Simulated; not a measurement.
# MnGaGe (P4/nmm): band structure with PBEsol

Aim: the band structure of MnGaGe with PBEsol.

Everything below comes from runs of the program. Logs are shortened: lines on timing, memory, paths and dates and some standing lists are left out, and cuts for length are marked.

**1. The crystal as given**

It takes space group P4/nmm (No. 129, tetragonal). The conventional cell has a = 3.946 Å, b = 3.946 Å, c = 5.911 Å, α = 90.00°, β = 90.00°, γ = 90.00°. Ge (site symmetry 4mm) has 5 Ga at 2.50 to 2.79 Å and 4 Mn at 2.58 Å as nearest neighbours. Ga (site symmetry 4mm) has 5 Ge at 2.50 to 2.79 Å and 4 Mn at 2.64 Å as nearest neighbours. Mn (site symmetry -4m2) is surrounded by 4 Ge at 2.58 Å and 4 Ga at 2.64 Å and 4 Mn at 2.79 Å.

The cell is a database's computed one.

**2. Band structure, PBEsol, non-collinear spin, ferromagnetic start, spin-orbit coupling**

input.yaml reads:

```yaml
crystal:
  lattice:
    - [3.945957, 0.0, 0.0]
    - [0.0, 3.945957, 0.0]
    - [0.0, 0.0, 5.910882]
  atoms:
    - { symbol: Ge, position: [0.5, 0.0, 0.719053] }
    - { symbol: Ge, position: [0.0, 0.5, 0.280947] }
    - { symbol: Ga, position: [0.5, 0.0, 0.296227] }
    - { symbol: Ga, position: [0.0, 0.5, 0.703773] }
    - { symbol: Mn, position: [0.5, 0.5, 0.0], spin: 4.0, spin_axis: [0.0, 0.0, 4.0] }
    - { symbol: Mn, position: [0.0, 0.0, 0.0], spin: 4.0, spin_axis: [0.0, 0.0, 4.0] }
hamiltonian:
  xc: pbesol
  pseudopotentials: { kind: paw_fr }
magnetization:
  noncollinear: true
  spin_orbit: true
kpoints:
  mp_grid: { grid: [7, 7, 5] }
  band_path:
    path:
      - [[0.0, 0.0, 0.0], [0.0, 0.5, 0.0], [0.5, 0.5, 0.0], [0.0, 0.0, 0.0], [0.0, 0.0, 0.5], [0.0, 0.5, 0.5], [0.5, 0.5, 0.5], [0.0, 0.0, 0.5]]
      - [[0.0, 0.5, 0.0], [0.0, 0.5, 0.5]]
      - [[0.5, 0.5, 0.0], [0.5, 0.5, 0.5]]
    npoints: 14
scf:
  occupations: { method: fermi_dirac, width: 0.05 }
  n_extra_bands: 15
output:
  forces: true
  stress: true
  eigenvalues: true
  fatbands: false
```

Potentials or basis: built-in PAW.

Launch:

```bash
$ dft run input.yaml --threads 2 --pin off --max-ram 5632MiB --backend cpu --events-out ev --progress --plain --runs-dir out
```

Standard output:

```text
Warning: output.stress: scf.convergence.dr2_threshold = 1e-7 eV (the SCF's general default) is looser than the 6e-10 eV advised for a printed stress (1e-10 eV for each atom of the cell: 6). What an SCF threshold leaves in a stress goes as its square root, and in the free energy as the threshold itself, and one threshold admits the most on a small cell: of the crystals measured, under no hybrid functional and no lock of the moments, on runs that ended without the residual-converged pass, on stresses that held no estimate of that error, the worst erred by over 100 MPa in a component at 1e-7 eV an atom and by under 5 at 1e-10. Set scf.convergence.dr2_threshold to 6e-10 eV or tighter. The threshold is an SCF's pass mark: one that does not reach it within its budget of iterations ends unconverged, or closes short of it on a stop that the run arms, and scf.convergence.dr2_threshold's page says what that costs each kind of run
Warning: RAYON_NUM_THREADS=2 ignored (pool sized by the plan → 2); use --threads N
scf.n_extra_bands = 15 over 84 filled bands (N_el = 84.0): the run solves 99 bands
Engine: dft, aarch64-unknown-linux-gnu
Pseudopotentials: kind: paw_fr
Pseudopotential: Ge, paw_fr, valence charge 14, recommended cutoff 420 eV (normal), Ge.paw#standard-fr
Pseudopotential: Ga, paw_fr, valence charge 13, recommended cutoff 420 eV (normal), Ga.paw#standard-fr
[... 90 lines left out ...]
  max |Σ_I F_I| component: 6.94e-18 eV/Å
--- Stress (GPa, compression-positive) ---
       -6.005734       0.000000       0.000000
        0.000000      -6.005734       0.000000
        0.000000       0.000000      -6.645161
  P = ⅓ Tr σ = -6.2189 GPa (-62.189 kbar)
--- Band table (eV; the first three rows and the last of 30) ---
  k-point 0: bands = ["-66.5847", "-66.5609", "-64.2493", "-64.2234", "-36.0884", "-35.9864", "-35.6323", "-35.6166", "-35.1258", "-35.0103", "-33.4997", "-33.3900", "-33.0456", "-33.0220", "-32.8474", "-32.7189", "-11.5618", "-11.5611", "-11.5530", "-11.5522", "-11.5239", "-11.5231", "-11.5217", "-11.5212", "-10.9887", "-10.9882", "-10.9753", "-10.9746", "-10.9555", "-10.9494", "-10.9487", "-10.9428", "-10.9411", "-10.9410", "-10.9363", "-10.9360", "-1.8521", "-1.8506", "-1.8489", "-1.8467", "-1.8460", "-1.8447", "-1.8228", "-1.8205", "-1.4091", "-1.4042", "-1.4019", "-1.3986", "-1.3962", "-1.3918", "-1.3767", "-1.3744", "-1.3643", "-1.3579", "-1.3515", "-1.3509", "1.0328", "1.0480", "4.1902", "4.2129", "6.8643", "7.0734", "7.6731", "8.2629", "9.7040", "9.7308", "10.5231", "10.6177", "10.6370", "10.7190", "10.7207", "10.7454", "10.7956", "10.8698", "11.3771", "11.5198", "11.7439", "11.7772", "11.9157", "11.9732", "12.4379", "12.6846", "12.7591", "13.0045", "13.1891", "13.5781", "13.9672", "14.0218", "15.0767", "15.1992", "15.8886", "16.0005", "16.8566", "16.9570", "17.0420", "17.0660", "17.7647", "17.9094", "18.1291"]
  k-point 1: bands = ["-66.5847", "-66.5609", "-64.2493", "-64.2234", "-36.0884", "-35.9864", "-35.6323", "-35.6166", "-35.1258", "-35.0103", "-33.4997", "-33.3900", "-33.0456", "-33.0220", "-32.8474", "-32.7189", "-11.5621", "-11.5607", "-11.5533", "-11.5519", "-11.5239", "-11.5231", "-11.5216", "-11.5210", "-10.9888", "-10.9880", "-10.9753", "-10.9746", "-10.9555", "-10.9494", "-10.9487", "-10.9428", "-10.9411", "-10.9408", "-10.9362", "-10.9359", "-1.8514", "-1.8497", "-1.8479", "-1.8469", "-1.8444", "-1.8436", "-1.8237", "-1.8213", "-1.4065", "-1.4016", "-1.4015", "-1.3988", "-1.3958", "-1.3921", "-1.3764", "-1.3745", "-1.3659", "-1.3596", "-1.3519", "-1.3511", "1.1985", "1.2102", "3.5633", "3.5709", "7.3703", "7.7280", "8.1141", "8.6216", "9.5025", "9.5436", "10.2346", "10.3294", "10.3321", "10.5233", "10.5440", "10.9967", "11.0859", "11.2646", "11.3508", "11.4554", "11.7446", "11.8085", "11.9272", "11.9849", "12.4378", "12.7572", "13.2544", "13.5032", "13.5841", "13.8061", "13.9572", "14.0126", "15.0764", "15.1102", "15.1895", "15.2039", "16.0727", "16.1152", "16.4454", "16.8396", "16.9774", "17.2316", "17.5932"]
  k-point 2: bands = ["-66.5847", "-66.5609", "-64.2493", "-64.2234", "-36.0884", "-35.9864", "-35.6323", "-35.6166", "-35.1258", "-35.0103", "-33.4997", "-33.3900", "-33.0456", "-33.0220", "-32.8475", "-32.7189", "-11.5624", "-11.5604", "-11.5536", "-11.5516", "-11.5240", "-11.5232", "-11.5213", "-11.5208", "-10.9890", "-10.9879", "-10.9754", "-10.9744", "-10.9555", "-10.9494", "-10.9487", "-10.9428", "-10.9410", "-10.9405", "-10.9360", "-10.9357", "-1.8521", "-1.8477", "-1.8470", "-1.8452", "-1.8426", "-1.8402", "-1.8258", "-1.8232", "-1.4014", "-1.4009", "-1.3993", "-1.3963", "-1.3949", "-1.3931", "-1.3759", "-1.3745", "-1.3695", "-1.3632", "-1.3527", "-1.3514", "1.6664", "1.6755", "2.5750", "2.6193", "7.6607", "8.3385", "9.2615", "9.2999", "9.3485", "9.5507", "9.9280", "10.0107", "10.0979", "10.1578", "10.5236", "11.1428", "11.5241", "11.6031", "11.7476", "11.7672", "11.7800", "11.8531", "11.8683", "12.0478", "12.1063", "12.4378", "13.3722", "13.5766", "13.9524", "14.0109", "14.0964", "14.1574", "14.5594", "14.9378", "15.0758", "15.1972", "15.2090", "15.2315", "15.4422", "15.8371", "16.5261", "16.6773", "17.2063"]
  k-point 29: bands = ["-66.5733", "-66.5721", "-64.2369", "-64.2356", "-36.0457", "-36.0406", "-35.6246", "-35.6238", "-35.0688", "-35.0631", "-33.4570", "-33.4516", "-33.0340", "-33.0328", "-32.7812", "-32.7749", "-11.5597", "-11.5596", "-11.5509", "-11.5508", "-11.5219", "-11.5218", "-11.5210", "-11.5209", "-10.9858", "-10.9858", "-10.9722", "-10.9722", "-10.9535", "-10.9532", "-10.9468", "-10.9465", "-10.9380", "-10.9380", "-10.9331", "-10.9331", "-1.8695", "-1.8694", "-1.8629", "-1.8628", "-1.8234", "-1.8230", "-1.8204", "-1.8200", "-1.4250", "-1.4249", "-1.4179", "-1.4178", "-1.3715", "-1.3714", "-1.3704", "-1.3697", "-1.3587", "-1.3584", "-1.3537", "-1.3531", "4.4208", "4.4249", "4.6666", "4.6801", "6.4996", "6.6163", "6.9035", "6.9716", "7.9455", "8.1358", "8.5871", "8.7713", "8.8102", "8.9339", "9.2000", "9.4575", "10.4285", "10.4981", "10.9760", "11.0714", "11.2691", "11.3619", "11.5296", "11.5772", "12.1712", "12.1805", "12.3488", "12.4728", "13.7926", "13.8705", "13.8792", "13.9472", "14.3345", "14.3654", "15.2270", "15.3280", "15.4643", "15.5904", "15.9022", "16.1213", "17.3255", "17.8671", "17.9146"]
```

It took 4.6 min on 2 threads of Arm Neoverse V2, shared host; peak memory 1.4 GiB.

Results:

- Free energy: -23732.3303 eV
- Pressure: -6.2 GPa
- Largest force: 0.314 eV/Å
- Band gap on the k mesh: none (metal or under the smearing width)
- Net moment: 4.19 μB per cell
- Absolute moment: 4.81 μB per cell

Forces in eV/Å, atoms in the order of the input:
```
Ge   0.000  0.000  0.314
Ge   0.000  0.000 -0.314
Ga   0.000  0.000 -0.250
Ga   0.000  0.000  0.250
Mn   0.000  0.000  0.000
Mn   0.000  0.000  0.000
```

Levels at the corners of the path, in eV from the Fermi level:
```csv
point,band 81,band 82,band 83,band 84,band 85,band 86,band 87,band 88
Γ,-1.04,-0.80,-0.72,-0.48,-0.29,0.10,0.49,0.54
X,-0.98,-0.98,-0.93,-0.93,0.27,0.27,0.65,0.65
M,-1.45,-1.45,-1.28,-1.28,-0.19,-0.19,0.05,0.05
Γ,-1.04,-0.80,-0.72,-0.48,-0.29,0.10,0.49,0.54
Z,-1.30,-1.04,-0.09,0.10,0.43,0.47,0.49,0.54
R,-1.14,-1.14,0.23,0.23,0.53,0.53,1.03,1.03
A,-1.29,-1.29,-1.07,-1.07,0.42,0.42,0.43,0.43
Z,-1.30,-1.04,-0.09,0.10,0.43,0.47,0.49,0.54
X,-0.98,-0.98,-0.93,-0.93,0.27,0.27,0.65,0.65
R,-1.14,-1.14,0.23,0.23,0.53,0.53,1.03,1.03
M,-1.45,-1.45,-1.28,-1.28,-0.19,-0.19,0.05,0.05
A,-1.29,-1.29,-1.07,-1.07,0.42,0.42,0.43,0.43
```

Moments on the atoms (μB; x, y, z):
```
Ge   0.00  0.00 -0.03
Ge   0.00  0.00 -0.03
Ga   0.00  0.00 -0.01
Ga   0.00  0.00 -0.01
Mn   0.00  0.00  2.04
Mn   0.00  0.00  2.04
```

Caveat: the PAW data sets come from PBE, with cores solved anew for the run's functional, which leaves a small shift of forces and pressure; the thresholds are loose for stress.
